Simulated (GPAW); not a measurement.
Runs of GPAW 26.7.0 on TiNb. Symmetry: Cmmm, No. 65, orthorhombic system. Conventional cell: a = 3.282 Å, b = 4.636 Å, c = 4.646 Å, α = 90.00°, β = 90.00°, γ = 90.00°. Nb (site symmetry mmm) has 4 Nb at 2.84 Å and 4 Ti at 2.84 Å as nearest neighbours. Ti (site symmetry mmm) is surrounded by 4 Ti at 2.84 Å and 4 Nb at 2.84 Å. The cell comes from a database or a generator and needn't be the stable form of this composition.

```csv
task,level,potentials or basis,cell,k mesh,optimizer,fmax,max steps,convergence,band path,gap on the mesh (eV),pressure (GPa),relaxed volume (Å³/atom)
relaxation of cell and atoms,PBEsol+D4,"PAW data sets generated in the run's folder for this functional, pw",relaxed,7 × 7 × 4,BFGS,0.02 eV/Å,60,density=1e-05 forces=0.0001,-,none,0.1,16.72
relaxation of cell and atoms,PBEsol,"PAW data sets generated in the run's folder for this functional, pw",relaxed,7 × 7 × 4,BFGS,0.02 eV/Å,60,density=1e-05 forces=0.0001,-,none,0.0,16.90
band structure,PBEsol,"PAW data sets generated in the run's folder for this functional, pw",as given,8 × 8 × 5,-,-,-,-,"GXSRAZGYX1A1TY,ZT",-,-6.4,-
relaxation of cell and atoms,PBEsol+D3,"PAW data sets generated in the run's folder for this functional, pw",relaxed,7 × 7 × 4,BFGS,0.02 eV/Å,60,density=1e-05 forces=0.0001,-,none,0.0,(b)
relaxation of cell and atoms,PBEsol+D3(BJ),"PAW data sets generated in the run's folder for this functional, pw",relaxed,7 × 7 × 4,BFGS,0.02 eV/Å,60,density=1e-05 forces=0.0001,-,none,0.0,(a)
band structure,LDA,"the program's PAW data sets (release 1.2.1) made for this functional, pw",as given,8 × 8 × 5,-,-,-,-,"GXSRAZGYX1A1TY,ZT",-,-10.6,-
relaxation of cell and atoms,PBEsol+D3(BJ)+ATM,"PAW data sets generated in the run's folder for this functional, pw",relaxed,7 × 7 × 4,BFGS,0.02 eV/Å,60,density=1e-05 forces=0.0001,-,none,0.0,16.29
```

Alike in all rows: no spin polarisation; cutoff (eV) 600; smearing fermi-dirac 0.05 eV.

Problem. Fill in the values left out.

Solution. (a) 16.11; (b) 16.20.

Caveats: the real-space grid changes only in steps as the cell moves (some runs); pairwise dispersion overbinds metals, which lowers pressure and volume (some runs).

A k mesh can miss the band edges, and the runs leave out spin-orbit coupling on Nb.

A gap of «none» marks a metal or a gap under the smearing width.

Not every run made on this cell is shown here.

Run times: 7 timed runs behind this (inputs of 2 atoms) took 36 s to 5.7 min of wall time each (median 3 min), on one thread of various AMD EPYC and Arm Neoverse processors. Of these: PBEsol band structure, 36 s; LDA band structure, 78 s; PBEsol cell relaxation, 82 s; PBEsol+D3(BJ) cell relaxation, 3 min; PBEsol+D3 cell relaxation, 3 min; PBEsol+D4 cell relaxation, 5.7 min. This isn't a like-for-like benchmark. The hosts were shared with other jobs, which can slow a run.
